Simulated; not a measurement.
# Does SrMg3O4 in P4/mmm form from MgO and SrO?

Plane-wave DFT with scalar-relativistic PAW potentials, cutoff 420 eV, Γ-centred meshes chosen by cell and gap, Gaussian smearing with energies taken to zero width. Every cell was relaxed (cell and atoms) in a run of its own, within the symmetry of its start. Functional: PBEsol.

The ternary relaxed to P4/mmm, 8 atoms in the computed cell, a = 3.259 Å, c = 8.875 Å; sites (symmetry × multiplicity) Sr 4/mmm × 1, Mg 4/mmm × 1 + 4mm × 2, O 4/mmm × 1 + 4/mmm × 1 + 4mm × 2.

Total energies hold large constants for each element; a whole number of eV per atom of each element is taken off below, which cancels in a balanced reaction.

| compound | lowest structure computed | structures tried | V (Å³/atom) | gap on mesh (eV) | E (eV per formula unit, common shift removed) |
| --- | --- | --- | --- | --- | --- |
| SrMg3O4 | P4/mmm | 1 | 11.78 | 2.18 | -21.7784 |
| MgO | Fm-3m | 4 | 9.35 | 4.62 | -5.8714 |
| SrO | Fm-3m | 2 | 16.80 | 3.20 | -6.1156 |

Balance the reaction and work out its energy at 0 K.

The balance is 3 MgO + SrO → SrMg3O4. ΔE = 1.951 eV per formula unit, 244 meV/atom, and the volume changes by 5.0 %. This form of the ternary lies above these binaries, so at 0 K it is at best metastable, by at least this much, an amount that few known phases reach. Against the elements it is bound by 2.54 eV/atom, 10 times the size of this reaction energy: the binaries together are bound more strongly still, and stability is decided by the small difference. A lower form of a binary that wasn't tried would raise the value, and a lower form of the ternary would lower it.

Time and hardware: 6 timed runs behind this took 0.89 to 48 s of wall time each (median 6.1 s), on 1 to 4 threads of AMD EPYC (Zen 3) or Arm Neoverse V1 (where recorded). Launch command of the longest: `dft run input.yaml --threads 2 --pin off --max-ram 5120MiB --backend cpu --events-out ev --progress --plain --runs-dir out`. Some hosts were shared, so the times are rough. The program was a development build.
